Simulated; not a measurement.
Ta2O5:

```
Ta O
1.0
     3.67700    0.00000    0.00000
     0.00000    3.89700    0.00000
     0.00000    0.00000    6.21700
Ta O
2 5
Cartesian
  0.0000 0.0000 0.0000
  1.8385 0.0000 3.1085
  0.0000 1.9485 0.0000
  1.8385 0.0000 0.0000
  1.8385 1.9485 3.1085
  0.0000 0.0000 4.2338
  0.0000 0.0000 1.9832
```

- Program: an electronic-structure code
- Task: relaxation of cell and atoms
- Functional: revPBE
- Dispersion: D4
- Potentials or basis: built-in PAW
- Cutoff: 420 eV (not typed: the program's choice for these potentials)
- k mesh: 5 × 5 × 4
- Occupations: fermi-dirac, width 0.05 eV
- Spin: no spin polarisation

At the start: volume 12.73 Å³/atom.

How do energy, volume and symmetry change on relaxing?

It ends after 9 steps and the volume is 13.23 Å³/atom (+3.9 %); space group Pmmm (No. 47, to 0.05 Å).

Step by step:
```
step  energy change (eV)  largest force (eV/Å)  volume (Å³)
   1              0.0000                0.7977        89.09
   2             -0.1571                0.5662        92.44
   3             -0.1681                0.0037        92.33
   4             -0.1692                0.0013        92.34
   5             -0.1691                0.0004        92.36
   6             -0.1885                0.0008        92.36
   7             -0.1883                0.0031        92.55
   8             -0.1881                0.0003        92.58
   9             -0.1891                0.0003        92.58
```

Final structure:
```xyz
7
Lattice="3.6839 0.0000 0.0000 0.0000 3.8728 0.0000 0.0000 0.0000 6.4894" Properties=species:S:1:pos:R:3 pbc="T T T"
Ta    0.0000    0.0000    0.0000
Ta    1.8420    0.0000    3.2447
O     0.0000    1.9364    0.0000
O     1.8420    0.0000    0.0000
O     1.8420    1.9364    3.2447
O     0.0000    0.0000    4.4112
O     0.0000    0.0000    2.0781
```

Caveat: the plane-wave basis is chosen anew once the cell has moved, so the energies of steps on either side of that aren't comparable; the pressure holds a Pulay correction of +0.6 GPa for the finite cutoff; the PAW data sets come from PBE, with cores solved anew for the run's functional, which leaves a small shift of forces and pressure.

Cost: a run of the revPBE+D4 cell relaxation behind this (7 atoms in its input) took 14 s on 4 threads of Arm Neoverse V2, with a peak memory of 0.43 GiB. Command: `dft run input.yaml --threads 4 --pin off --max-ram 11264MiB --backend cpu --events-out ev --progress --plain --runs-dir out`. The host was shared with other jobs. The program was a development build.
